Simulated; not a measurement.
## SrHfN₂ (R-3m): the size of the finite step

```
CELL_PARAMETERS angstrom
1.65985 0.95832 5.86127
-1.65985 0.95832 5.86127
0.00000 -1.91663 5.86127
ATOMIC_POSITIONS crystal
Sr 0.00000 0.00000 0.00000
Hf 0.50000 0.50000 0.50000
N 0.23313 0.23313 0.23313
N 0.76687 0.76687 0.76687
```

Conventional cell: a = 3.320 Å, b = 3.320 Å, c = 17.584 Å, α = 90.00°, β = 90.00°, γ = 120.00°. Sr (atom 1) has 6 N at 2.60 Å as nearest neighbours. Around Hf (atom 2) lie 6 N at 2.24 Å. N (atom 3) has 3 Hf at 2.24 Å as nearest neighbours.

Unless marked otherwise, the numbers come from PBEsol, PAW on the program's default frozen-core files (fitted under PBE), scalar-relativistic. k mesh 12×12×12, strains of ±0.003, fixed occupations, cutoff 420 eV. The cell was relaxed by PAW under this functional. This phase needn't be the one found at ambient conditions.

(1) Elastic constants come from stresses at strains of ±0.003 (two-point stencil): C11 = 336.7, C12 = 80.3, C13 = 77.0, C14 = 15.6, C33 = 362.6, C44 = 111.9 GPa. What does an amplitude of 0.04 give?

Answers

(1) C11 = 339.0, C12 = 80.4, C13 = 78.3, C14 = 16.2, C33 = 361.8, C44 = 111.9 GPa. A large step picks up anharmonic terms.

Limits of these numbers: frozen-core PAW files fitted under PBE, their cores solved anew for the functional of the run; no spin-orbit coupling on heavy atoms; the gap is tiny at this level, and band order or a closed gap can change these values.

Timing: one of the runs behind this, the PBEsol elastic-constant run (4 atoms in its input), took 12 min of wall time on 2 threads of Arm Neoverse N1, with a peak memory of 0.96 GiB. Launch command: `dft run input.yaml --threads 2 --pin off --max-ram 5120MiB --backend cpu --events-out ev --progress --plain --runs-dir out`. The host was shared, and the program was a development build.
